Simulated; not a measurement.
**Property card for YRh**

Computed with DFT PBEsol, scalar-relativistic, plane waves, PAW.

Cutoff 420 eV; k points 12×12×12 on the computed 2-atom cell (Γ-centred); Gaussian smearing, width 0.10 eV; no spin polarisation.

The structure is relaxed at this level of theory with its symmetry kept. Whether it is the stable form of this composition wasn't checked.

```cif
data_structure
_symmetry_space_group_name_H-M 'Pm-3m'
_symmetry_Int_Tables_number 221
_cell_length_a 3.3834
_cell_length_b 3.3834
_cell_length_c 3.3834
_cell_angle_alpha 90.000
_cell_angle_beta 90.000
_cell_angle_gamma 90.000
_cell_volume 38.73
loop_
_atom_site_label
_atom_site_type_symbol
_atom_site_symmetry_multiplicity
_atom_site_Wyckoff_symbol
_atom_site_fract_x
_atom_site_fract_y
_atom_site_fract_z
_atom_site_occupancy
Y1 Y 1 b 0.50000 0.50000 0.50000 1
Rh1 Rh 1 a 0.00000 0.00000 0.00000 1
```

(1) Formation energy from the elements' standard states (uncorrected)?

(2) Density of states at the Fermi level?

(3) Löwdin character within 0.5 eV of the Fermi level?

(4) Bulk modulus?

(5) Its pressure derivative?

(6) Bader charges (e)?

Answers

(1) -0.801 eV/atom.

(2) 0.88 states/eV per cell.

(3) Rh 4d 43 %, Y 4d 37 %, Rh 5s 10 %.

(4) 121 GPa.

(5) 4.3.

(6) Y (1 in the cell) 1.47, Rh (1 in the cell) -1.47.

Cost: 8 of the runs behind this took 1.7 to 17 s of wall time each (median 3.1 s), on 1 to 4 threads of Arm Neoverse V1 or Intel Xeon Platinum 8488C (Sapphire Rapids), where recorded. For example: PBEsol single point (5 runs), 2.9 to 17 s each on one thread; PBEsol cell relaxation, 9.6 s on 2 threads. Each time covers all that its run computed. Some hosts were shared with other jobs. The program was a development build.
